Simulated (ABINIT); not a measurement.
Runs of ABINIT 10.8.3 (patched build) on TlBr. It takes space group Pm-3m (No. 221, cubic). The conventional cell has a = 3.980 Å, b = 3.980 Å, c = 3.980 Å, α = 90.00°, β = 90.00°, γ = 90.00°. Around Tl (site symmetry m-3m) lie 8 Br at 3.45 Å. Around Br (site symmetry m-3m) lie 8 Tl at 3.45 Å. 

```csv
task,level,potentials or basis,spin,cutoff (eV),fine-grid cutoff,gap on the mesh (eV),V0 of scaled cells (Å³/atom),B0 (GPa)
band structure,PW91,JTH PAW PBE v2.0,"SOC, no magnetisation",463,925.187 eV,1.88,-,-
equation of state,PW91,JTH PAW PBE v2.0,off,463,925.187 eV,-,32.86,20
equation of state,PBEsol,JTH PAW PBE v2.0,off,327,653.073 eV,-,30.00,(b)
band structure,RPBE,JTH PAW PBE v2.0,"SOC, no magnetisation",463,925.187 eV,1.98,-,-
band structure,rPW86PBE,JTH PAW PBE v2.0,off,463,925.187 eV,2.26,-,-
band structure,r2SCAN,JTH PAW LDA v2.0,off,544,1088.46 eV,2.72,-,-
equation of state,AM05,JTH PAW PBE v2.0,off,463,925.187 eV,-,31.23,(a)
```

Alike in all rows: cell as given; k mesh 7 × 7 × 7; smearing fermi-dirac 0.05 eV.

Question: Estimate the missing entries.

Answer: (a) 22; (b) 28.

Caveats: the PAW data sets were made with another functional, which shifts forces and pressure a little; an odd mesh through Γ misses points on the zone boundary, where band edges often lie (some runs); pressures at fixed basis lie under the slope of the energies (some runs); spin-orbit coupling is left out, which as a rule narrows the gap of such compounds by several tenths of an eV (some runs).

A k mesh can miss the band edges, and rows without SOC leave out spin-orbit coupling on Br, Tl.

Wall times with 2 atoms in the input: rPW86PBE band structure, 46 s; PBEsol equation of state, 74 s; PW91 equation of state, 98 s; AM05 equation of state, 1.7 min; r2SCAN band structure, 2.6 min; RPBE band structure with spin-orbit coupling, 3 min; PW91 band structure with spin-orbit coupling, 3.5 min. They ran on one thread of Arm Neoverse V1 or Arm Neoverse V2. Launch command: `abinit run.abi > log 2>&1`. The times give a sense of scale, and aren't a controlled comparison. The hosts were shared with other jobs.
